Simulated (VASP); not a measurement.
Crystal: DyAs.

```
CELL_PARAMETERS angstrom
0.00000 2.89000 2.89000
2.89000 0.00000 2.89000
2.89000 2.89000 0.00000
ATOMIC_POSITIONS crystal
Dy 0.00000 0.00000 0.00000
As 0.50000 0.50000 0.50000
```

| Property | Result |
| --- | --- |
| Program | VASP 6.6.1 |
| Task | relaxation of cell and atoms |
| Functional | r2SCAN |
| Potentials or basis | VASP PAW PBE potentials, release 64 (Dy, As) |
| Cutoff | 600 eV |
| k mesh | 8 × 8 × 8 |
| Occupations | gaussian, width 0.05 eV |
| Spin | collinear spin, ferromagnetic start |
| Starting moments | [5.0, 0.0] μB |

At the start: pressure 1.8 GPa; volume 24.14 Å³/atom.

How do energy, volume and symmetry change on relaxing?

Over 3 steps the energy falls by 3.4 meV/atom and the volume is 24.74 Å³/atom (+2.5 %); space group Fm-3m (No. 225, to 0.05 Å); moment 4.96 μB per cell.

Step by step:
```csv
step,energy change (eV),largest force (eV/Å),pressure (GPa),volume (Å³)
1,0.0000,0.0000,1.85,48.28
2,-0.0042,0.0000,-1.10,50.25
3,-0.0069,0.0000,0.00,49.48
```

Final structure:
```
CELL_PARAMETERS angstrom
0.00000 2.91392 2.91392
2.91392 0.00000 2.91392
2.91392 2.91392 0.00000
ATOMIC_POSITIONS crystal
Dy 0.00000 0.00000 0.00000
As 0.50000 0.50000 0.50000
```

Caveat: the magnetic or orbital state may not be the lowest; the PAW data sets were made with another functional, which shifts forces and pressure a little; without U or exact exchange the f levels are misplaced, which can close gaps and shift moments and volumes.

Timing: the r2SCAN cell relaxation behind this (2 atoms in its input) took 18 min of wall time on one MPI rank of Intel Xeon Platinum 8488C (Sapphire Rapids). The command was `mpirun -np 1 vasp_std > vasp.out`. The host was shared with other jobs.
